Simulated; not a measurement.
# HgF (I4/mmm): zero-pressure volume and bulk modulus with PBEsol

The task here is to estimate one member of a computed series from the others.

Program: an electronic-structure code. Level of theory: DFT PBEsol, scalar-relativistic, plane waves, PAW. These are calculated values, not measurements.

1 further run of the same task is left out (set aside as unsound or not needed). Runs told in other sessions of the task aren't counted.

## The system as given

It takes space group I4/mmm (No. 139, tetragonal). Conventional cell: a = 3.647 Å, b = 3.647 Å, c = 10.979 Å, α = 90.00°, β = 90.00°, γ = 90.00°. Hg (site symmetry 4mm) has 1 F at 2.17 Å in its first shell of neighbours. F (site symmetry 4mm) has 1 Hg at 2.17 Å in its first shell of neighbours.

Structure file:

```cif
data_structure
_symmetry_space_group_name_H-M 'I4/mmm'
_symmetry_Int_Tables_number 139
_cell_length_a 3.6469
_cell_length_b 3.6469
_cell_length_c 10.9785
_cell_angle_alpha 90.000
_cell_angle_beta 90.000
_cell_angle_gamma 90.000
_cell_volume 146.01
loop_
_atom_site_label
_atom_site_type_symbol
_atom_site_symmetry_multiplicity
_atom_site_Wyckoff_symbol
_atom_site_fract_x
_atom_site_fract_y
_atom_site_fract_z
_atom_site_occupancy
Hg1 Hg 4 e 0.00000 0.00000 0.11565 1
F1 F 4 e 0.00000 0.00000 0.31328 1
```

At PBE, an earlier run found 3.75 GPa for this cell of 18.252 Å³/atom (10×10×10 mesh), gap on the mesh 1.44 eV. The cell is compressed at this level.

Set-up of the first run:

Contents of input.yaml:

```yaml
crystal:
  lattice:
    - [-1.8234421233, 1.8234421233, 5.4892700436]
    - [1.8234421233, -1.8234421233, 5.4892700436]
    - [1.8234421233, 1.8234421233, -5.4892700436]
  atoms:
    - { symbol: Hg, position: [0.1156499513, 0.1156499513, 0.0] }
    - { symbol: Hg, position: [0.8843500487, 0.8843500487, 0.0] }
    - { symbol: F, position: [0.3132751733, 0.3132751733, 0.0] }
    - { symbol: F, position: [0.6867248267, 0.6867248267, 0.0] }
basis:
  ecutwfc: 420
  ecutrho_ratio: 4
kpoints:
  mp_grid: { grid: [10, 10, 10] }
hamiltonian:
  xc: pbesol
scf:
  occupations: { method: gaussian, width: 0.05 }
output:
  forces: true
  stress: true
  eigenvalues: true
relax:
  f_tol: 0.02
  max_steps: 40
  cell: { stress_tol: 0.2, fix: [volume] }
```

Launch:

```sh
$ dft run input.yaml --threads 4 --pin off --max-ram 8192MiB --backend cpu --events-out ev --progress --plain --runs-dir out
```

Steps of the session up to this table: At the given cell; Stepping to 18.325 Å³/atom; Stepping to 18.407 Å³/atom; Volume × 0.98 of the new zero; Volume × 1.02 of the new zero; Volume × 0.96 of the new zero; Volume × 1.04 of the new zero.

One of the session's tables, all rows but one given; the rest of the session is left out.

It belongs to the step «Energy and pressure against volume». 

```
volume (Å³/atom)  energy (meV/atom)  pressure (GPa)
          17.671               3.21            1.50
          18.039               0.76            0.69
          18.407               0.00           -0.02
          18.775                  ?               ?
          19.143               2.59           -1.11
```

Q: Estimate the row for volume (Å³/atom) = 18.775 from the others.

Worked estimate for «energy (meV/atom)». A straight line through the neighbours (18.407, 0.00) and (19.143, 2.59) gives 0.00 + (2.59 − 0.00) × (18.775 − 18.407) / (19.143 − 18.407) = 1.29; a parabola fitted to 3 rows on both sides gives 0.61.

**Answer.** energy (meV/atom): 0.69; pressure (GPa): -0.62. In «energy (meV/atom)» the line misses by +0.60 and the parabola by -0.08.

Wall times with 4 atoms in the input, where recorded: PBEsol fixed-volume relaxation (7 runs), 12 to 13 s each; PBE fixed-volume relaxation, 16 s. They ran on 4 threads of Arm Neoverse V2. This isn't a like-for-like benchmark. The hosts were shared with other jobs. The program was a development build.
